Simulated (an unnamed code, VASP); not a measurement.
## CsH in VASP and in the unnamed code

POSCAR

```
CsH
1.0
    3.8566308095      0.0000000000      0.0000000000
    0.0000000000      3.8566308095      0.0000000000
    0.0000000000      0.0000000000      3.8566308095
Cs H
1 1
Direct
    0.0000000000      0.0000000000      0.0000000000
    0.5000000000      0.5000000000      0.5000000000
```

The input INCAR.step1:

```
SYSTEM = CsH
PREC = Accurate ; ENCUT = 520
ISMEAR = 0 ; SIGMA = 0.02
LREAL = .False. ; LASPH = .True.
NELM = 100 ; NBANDS = 12
GGA = PE ; ALGO = Normal
EDIFF = 1E-4 ; LWAVE = .True.
LCHARG = .False.
```

Contents of INCAR.step2:

```
SYSTEM = CsH
PREC = Accurate ; ENCUT = 520
EDIFF = 1E-7 ; ISMEAR = 0
SIGMA = 0.02 ; LREAL = .False.
LASPH = .True. ; NELM = 100
ALGO = Normal ; ISIF = 2
LWAVE = .False. ; LCHARG = .True.
METAGGA = R2SCAN ; LMIXTAU = .True.
LELF = .True. ; LVHAR = .True.
NBANDS = 12 ; ISTART = 1
```

KPOINTS

```
Automatic mesh
0
Gamma
  8 8 8
  0 0 0
```

Input for the unnamed code:

```yaml
crystal:
  lattice:
    - [3.8566308095, 0.0, 0.0]
    - [0.0, 3.8566308095, 0.0]
    - [0.0, 0.0, 3.8566308095]
  atoms:
    - { symbol: Cs, position: [0.0, 0.0, 0.0] }
    - { symbol: H, position: [0.5, 0.5, 0.5] }
basis:
  ecutwfc: 500
kpoints:
  mp_grid: { grid: [8, 8, 8] }
hamiltonian:
  xc: r2scan
scf:
  occupations: { method: gaussian, width: 0.02 }
output:
  forces: true
  stress: true
  eigenvalues: true
```

Alike in both runs: task single point; functional r2SCAN; k mesh 8 × 8 × 8; occupations gaussian, width 0.02 eV; no spin polarisation.

|  | VASP | unnamed code |
| --- | --- | --- |
| version | VASP 6.6.1 | unnamed code |
| potentials or method | VASP PAW PBE potentials, release 64 (Cs_sv, H) | scalar-relativistic, plane waves, PAW |
| plane-wave cutoff (eV) | 520 | 500 |
| valence electrons in the cell | 10 | 10 |

```csv
,VASP,unnamed code,unnamed code less VASP
gap on the k mesh at the Fermi level (eV),3.14,3.17,+0.034
least direct gap on the mesh (eV),3.16,3.19,+0.029
pressure (GPa),-0.4,-0.4,-0.05
```

With one functional, cell and mesh, what is left measures potentials, basis and numerics.

Caveats: the PAW data sets were made with another functional, which shifts forces and pressure a little (VASP); spin-orbit coupling is left out, which moves the levels of the heavy elements. A k mesh can miss the band edges.

Cost of the runs:

|  | VASP | unnamed code |
| --- | --- | --- |
| wall time | not given | 5.9 s |
| run on | 1 core | 1 thread |
| processor | Intel Xeon 6975P-C (Granite Rapids) | not recorded |
| launch command | `mpirun -np 1 vasp_std > vasp.out` | `dft run input.yaml --threads 1 --pin off --max-ram 1331MiB --backend cpu --events-out ev --progress --plain --runs-dir out` |

Each run was timed once on a shared host, so it is rough. A run may also have computed things that aren't shown. The unnamed code was a development build.
